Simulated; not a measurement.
**GeAs: from the start to rest**

The start is GeAs, a database structure at a slightly changed volume. Where does it settle when we relax cell and atoms at 20 GPa, and what is it like there?

All numbers below are computed with an electronic-structure code (DFT, r2SCAN, no spin polarisation, plane waves, PAW).

### 1 The system as given

The structure is tetragonal, space group I4mm (No. 107). The conventional cell has a = 3.685 Å, b = 3.685 Å, c = 5.785 Å, α = 90.00°, β = 90.00°, γ = 90.00°. Around As (site symmetry 4mm) lie 5 Ge at 2.39 to 2.65 Å. Ge (site symmetry 4mm) has 5 As at 2.39 to 2.65 Å as nearest neighbours.

In its conventional cell, by symmetry (the run takes the cell typed in the input):

```cif
data_structure
_symmetry_space_group_name_H-M 'I4mm'
_symmetry_Int_Tables_number 107
_cell_length_a 3.6848
_cell_length_b 3.6848
_cell_length_c 5.7846
_cell_angle_alpha 90.000
_cell_angle_beta 90.000
_cell_angle_gamma 90.000
_cell_volume 78.54
loop_
_atom_site_label
_atom_site_type_symbol
_atom_site_symmetry_multiplicity
_atom_site_Wyckoff_symbol
_atom_site_fract_x
_atom_site_fract_y
_atom_site_fract_z
_atom_site_occupancy
As1 As 2 a 0.00000 0.00000 0.41400 1
Ge1 Ge 2 a 0.00000 0.00000 0.00000 1
```

The first density is read from a saved solution for the starting cell.

### 2 The relaxation

File input.yaml:

```yaml
crystal:
  lattice:
    - [-1.84239803, 1.84239803, 2.89229215]
    - [1.84239803, -1.84239803, 2.89229215]
    - [1.84239803, 1.84239803, -2.89229215]
  atoms:
    - { symbol: As, position: [0.414, 0.414, 0.0] }
    - { symbol: Ge, position: [0.0, 0.0, 0.0] }
  symmetry: { tolerance: 0.0003 }
kpoints:
  mp_grid: { grid: [10, 10, 10], shift: [0, 0, 0] }
magnetization:
  spin_polarized: false
scf:
  occupations: { method: cold, width: 0.137 }
  lower_state_search: "off"
hamiltonian:
  pseudopotentials: { kind: paw }
  xc: r2scan
basis:
  ecutwfc: 500
  fft_grid_basis: typed
relax:
  max_steps: 80
  cell: { p_target: 20.0 }
output:
  forces: true
  stress: true
  eigenvalues: true
  bader: true
  populations: true
  elf: true
  write_potential: true
  volumetric_format: npy
  dos:
    e_range: [-12, 8]
    de: 0.05
    projected: { site_lists: { As: [As], Ge: [Ge] } }
  write_density: true
checkpoint:
  read: saved_state
```

Launch:

```bash
$ dft run input.yaml --threads 2 --pin off --max-ram 3584MiB --backend cpu --events-out ev --progress --plain --runs-dir out
```

Output, cut to the lines that bear on the results:

```text
Warning: RAYON_NUM_THREADS=2 ignored (pool sized by the plan → 2); use --threads N
[...]
Pseudopotentials: kind: paw
Pseudopotential: As, paw, valence charge 15, recommended cutoff 500 eV (meta_gga), As.paw
Pseudopotential: Ge, paw, valence charge 14, recommended cutoff 500 eV (meta_gga), Ge.paw
Functional definition: r2SCAN
[...]
Crystal: 2 atoms, lattice volume = 39.271 Å³
Basis set: ecut = 500 eV, 991 PW (Γ), exchange–correlation on 120×120×120 points (64 copies of the dense FFT grid, shifted against one another)
Bands: 19, of which v1, the nominal top of the filled ones, is band 15 counted from 1 (14 counted from 0)
Symmetry: 8 space group operations
Space group: I4mm (ITA 107), of the structure as read, at distance tolerance 1.0e-3 Å
k-points: 102 of 1000 (time reversal used)
[...]
SCF iter   1: F=—  HF=-9167.262817 eV  |F-HF|=—  |Δ(HF+E_count)|=         —  Δρ=7.06e-4  dr2=1.28e-4  dr2_τ=3.40e-5  ethr=5.08e-7  ⟨swp⟩=2.7  Hψ=12750  notcnv=0
[...]
relax step   1: F+E_penalty+E_count = -9167.26301385 eV  Δ(F+E_penalty+E_count) = +0.000e0 eV  max|allowed force component| = 6.173e-1 eV/Å  Δτ_max = 0.0000 Å  P = +3.488 GPa  Ω = 39.271 Å³  (5 SCF iters, dr2 threshold 1.00e-7 eV, accepted)
[...]
relax step   2: F+E_penalty+E_count = -9166.94752562 eV  Δ(F+E_penalty+E_count) = +3.155e-1 eV  max|allowed force component| = 6.037e-2 eV/Å  Δτ_max = 0.0563 Å  P = +19.946 GPa  Ω = 33.901 Å³  energy of the carried Pulay correction = +1.447e-3 eV  (8 SCF iters, dr2 threshold 2.00e-7 eV, accepted)
[...]
relax step   3: F+E_penalty+E_count = -9166.92775056 eV  Δ(F+E_penalty+E_count) = +1.978e-2 eV  max|allowed force component| = 7.556e-2 eV/Å  Δτ_max = 0.0161 Å  P = +20.199 GPa  Ω = 33.709 Å³  energy of the carried Pulay correction = +1.503e-3 eV  (7 SCF iters, dr2 threshold 2.00e-7 eV, accepted)
[...]
SCF iter   3: F=—  HF=-9166.932819 eV  |F-HF|=—  |Δ(HF+E_count)|=   3.68e-6  S|Δr|=    0.00e0  Δρ=3.98e-5  dr2=7.32e-7  dr2_τ=1.66e-8  ethr=4.56e-8  ⟨swp⟩=2.0  Hψ=2389  notcnv=0
```

### 3 More of the same log

Output, continued, cut to the lines that bear on the results:

```text
SCF iter   4: F=—  HF=-9166.932819 eV  |F-HF|=—  |Δ(HF+E_count)|=   1.93e-7  S|Δr|=    0.00e0  Δρ=2.45e-5  dr2=2.32e-7  dr2_τ=1.88e-9  ethr=6.90e-10  ⟨swp⟩=8.9  Hψ=13085  notcnv=0
[...]
relax step   4: F+E_penalty+E_count = -9166.93281904 eV  Δ(F+E_penalty+E_count) = -5.068e-3 eV  max|allowed force component| = 3.274e-2 eV/Å  Δτ_max = 0.0010 Å  P = +20.078 GPa  Ω = 33.746 Å³  energy of the carried Pulay correction = +1.492e-3 eV  (5 SCF iters, dr2 threshold 2.00e-7 eV, accepted)
[...]
relax step   5: F+E_penalty+E_count = -9166.93288372 eV  Δ(F+E_penalty+E_count) = -6.468e-5 eV  max|allowed force component| = 4.146e-3 eV/Å  Δτ_max = 0.0025 Å  P = +19.999 GPa  Ω = 33.746 Å³  energy of the carried Pulay correction = +1.492e-3 eV  (4 SCF iters, dr2 threshold 1.27e-7 eV, accepted)
[...]
--- Relaxed structure (5 steps of the walk, 5 accepted, 1 SCFs on fresh bases) ---
  F+E_penalty+E_count = -9166.93171657 eV   max|allowed force component| = 4.358e-3 eV/Å   (the final SCF, on the basis selected at the relaxed cell)
  cell:  # Å, volume = 33.7463 Å³
    - [-1.7615390118104957, 1.7615390118104957, 2.7188261755289833]
    - [1.7615390118104957, -1.7615390118104957, 2.7188261755289833]
    - [1.7615390118104957, 1.7615390118104957, -2.7188261755289833]
  atoms:
    - { symbol: As, position: [0.42678473037892395, 0.42678473037892395, 2.326607875196187e-33] }
    - { symbol: Ge, position: [-0.01278473037892399, -0.01278473037892399, -4.008380958854452e-34] }
--- Löwdin populations: 2 sites ---
  site symbol       q [e]
     0     As     15.0180
     1     Ge     13.9124
  spilling = 0.002402 (of n_electrons = 29.000000)
--- Bader charges: 2 sites ---
  site symbol  charge [e]  shift [e]
     0     As     -0.4609     0.0008
     1     Ge      0.4609     0.0008
  estimated error of the sums over rays = 4.2e-4 e
```

Wall time 54 s (2 threads of Arm Neoverse V2, shared host); peak memory 0.56 GiB.

Relaxation path:

| step | energy from step 1 (eV/cell) | largest force component (eV/Å) | pressure (GPa) | volume (Å³) |
| --- | --- | --- | --- | --- |
| 1 | 0.0000 | 0.6173 | 3.49 | 39.27 |
| 2 | 0.3155 | 0.0604 | 19.95 | 33.90 |
| 3 | 0.3353 | 0.0756 | 20.20 | 33.71 |
| 4 | 0.3302 | 0.0327 | 20.08 | 33.75 |
| 5 | 0.3301 | 0.0041 | 20.00 | 33.75 |
| 6 | 0.3313 | 0.0044 | 19.98 | 33.75 |

Step 1 is the start. Step 6 repeats the geometry before on a plane-wave basis chosen anew for that cell, so the energy can jump there without any move; the table keeps such jumps.

| input's cell | before | after | change |
| --- | --- | --- | --- |
| a (Å) | 3.893 | 3.688 | -5.3 % |
| b (Å) | 3.893 | 3.688 | -5.3 % |
| c (Å) | 3.893 | 3.688 | -5.3 % |
| α (°) | 123.51 | 122.93 | -0.58° |
| β (°) | 123.51 | 122.93 | -0.58° |
| γ (°) | 84.03 | 85.00 | +0.97° |
| volume (Å³/atom) | 19.64 | 16.87 | -14.1 % |

The largest move, 0.07 Å, apart from the change of the cell, is shared by several atoms, As1 among them.

At a target of 20 GPa the walk lowers the enthalpy E + PV, so the energy alone may rise.

### 4 States by energy

States per cell by energy window, from dos.tsv and pdos.tsv (tetrahedra; eV from the Fermi level):

| from | to | total | As s | As p | Ge s | Ge p |
| --- | --- | --- | --- | --- | --- | --- |
| -8.0 | -7.0 | 0.35 | 0.07 | 0.12 | 0.10 | 0.06 |
| -7.0 | -6.0 | 0.54 | 0.05 | 0.24 | 0.07 | 0.18 |
| -6.0 | -5.0 | 0.65 | 0.04 | 0.31 | 0.06 | 0.23 |
| -5.0 | -4.0 | 0.85 | 0.04 | 0.44 | 0.05 | 0.32 |
| -4.0 | -3.0 | 0.92 | 0.03 | 0.50 | 0.04 | 0.33 |
| -3.0 | -2.0 | 0.89 | 0.03 | 0.50 | 0.05 | 0.30 |
| -2.0 | -1.0 | 0.85 | 0.04 | 0.47 | 0.07 | 0.26 |
| -1.0 | 0.0 | 0.54 | 0.03 | 0.22 | 0.08 | 0.19 |
| 0.0 | 1.0 | 0.53 | 0.03 | 0.17 | 0.10 | 0.20 |
| 1.0 | 2.0 | 0.49 | 0.04 | 0.16 | 0.08 | 0.19 |
| 2.0 | 3.0 | 0.67 | 0.05 | 0.16 | 0.05 | 0.33 |
| 3.0 | 4.0 | 1.10 | 0.09 | 0.25 | 0.06 | 0.46 |
| 4.0 | 5.0 | 0.97 | 0.06 | 0.25 | 0.06 | 0.35 |

### 5 How the electrons are shared

Gathered by element (positive charge: electrons given up): Löwdin charges also hold the electrons that the projection spills.

| element | atoms | Bader charge (e) | Bader volume (Å³) | Löwdin charge (e) |
| --- | --- | --- | --- | --- |
| As | 1 | -0.46 | 19.0 | -0.02 |
| Ge | 1 | +0.46 | 14.8 | +0.09 |

### 6 Fields in real space

Maps in the plane spanned by a and b at height 0.000 along c (axes of the input's cell), one cell: a runs left to right (11 points from zero), b bottom to top (11 points), 85° apart. Inside the augmentation spheres the fields are the smooth ones.

Valence density. Ten steps from '0' (0.11 e/Å³) to '9' (53.80 e/Å³), finer at the low end (step k begins (100^(k/10) - 1)/99 of the way up):
```
85100000026
32100000012
11110000000
00112210000
00135531000
00148852000
00137852000
01123431100
21111111111
63110000125
96200000138
```

ELF. Ten even steps from '0' (0.02) to '9' (0.78):
```
00443113540
34565322554
56788864355
57888887423
26774478621
26751348831
47862148853
58996578864
35898778754
02587667640
10354225530
```

Atoms within 0.2 Å of the plane, in fractions of a and b: As at (0.43, 0.43), Ge at (0.99, 0.99).

### 7 Summary of results

```
                                                 quantity                                                                        value
                                                    moves                                                                            4
                                             largest move                                                                  0.07 Å (As)
                     space group (0.01 Å), before / after                                                                  I4mm / I4mm
                                                     cell  a = 3.688 Å, b = 3.688 Å, c = 3.688 Å, α = 122.93°, β = 122.93°, γ = 85.00°
                                                   volume                                                      16.87 Å³/atom (-14.1 %)
                                      pressure at the end                                                                    19.98 GPa
                                                character                                                                        metal
density of states, mean within 0.25 eV of the Fermi level                                                          0.4 per eV per cell
                                            Bader charges                                                         As -0.46, Ge +0.46 e
```

In words: The volume shrank by 14.1 %, and the largest move of an atom is 0.07 Å apart from the change of the cell. With 8 symmetry operations imposed, the end may be a saddle point towards distortions that break them. It is a metal; within 0.25 eV of the Fermi level the density of states averages 0.4 per eV per cell, mostly Ge p (40 %), As p (32 %) and Ge s (19 %). Ge loses most charge (+0.46 e on average) and As gains most (-0.46 e).
